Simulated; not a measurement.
## Calculated ¹⁹³Ir nuclear quadrupole resonance for IrO₂

Cell: a COD entry.

Space group P4_2/mnm (No. 136); a = 4.4990, c = 3.1460 Å.

| site | Wyckoff | site symmetry | x | y | z |
| --- | --- | --- | --- | --- | --- |
| Ir | 2a | m.mm | 0.0000 | 0.0000 | 0.0000 |
| O | 4f | m.2m | 0.3110 | 0.3110 | 0.0000 |

One atom of each set is listed.

Method: Kohn–Sham DFT, PBE, plane waves and PAW, scalar-relativistic, collinear spin, 420 eV cutoff, Γ-centred 10×10×15 k-points, Fermi–Dirac smearing 0.05 eV. Start moments as typed (μB): 1 on each Ir, none on the rest.

¹⁹³Ir: I = 3/2, Q = 751.0 mb (year-2017 value). Static lattice, zero field.

Q: Predict the zero-field ¹⁹³Ir lines of each site.

A: For I = 3/2 there is one line, ν = (|C_Q|/2)(1 + η²/3)^½.

| site | atoms | V_zz (10²¹ V/m²) | C_Q (MHz) | η | line frequencies (MHz) |
| --- | --- | --- | --- | --- | --- |
| Ir | 2 | -15.66 | -284 | 0.13 | 142.6 |

Q: And for Ir-191 (I = 3/2, Q = 816.0 mb) on Ir?

A: C_Q scales with Q to -309 MHz, with lines at 155.0 MHz.

At this cell the PBE pressure is 8 GPa (principal stresses up to 13 GPa in size), so with PBE the cell would grow if it were relaxed. The entry's cell may itself be off. The largest force is 0.6 eV/Å, so the atoms aren't at the calculated equilibrium and relaxing them would move these values. With no gap above 0.1 eV, as in a metal, the gradients can converge slowly in k. Spin–orbit coupling is left out, which by the program's warning shifts gradients at and beside heavy atoms such as Ir by some per cent, and by up to a factor of two. Semilocal functionals can leave a metal where correlation in the d or f shell opens a gap in the real compound, and that would change the values at and beside Ir. The start moments die out, and the run ends without spin.

Run time: the run behind this (6 atoms in its input) took 28 s of wall time on one thread of Intel Xeon 6975P-C (Granite Rapids), with a peak memory of 0.84 GiB. Launch command: `dft run input.yaml --threads 1 --pin off --max-ram 3072MiB --backend cpu --events-out ev --progress --plain --runs-dir out`. The host was shared, and the program was a development build.
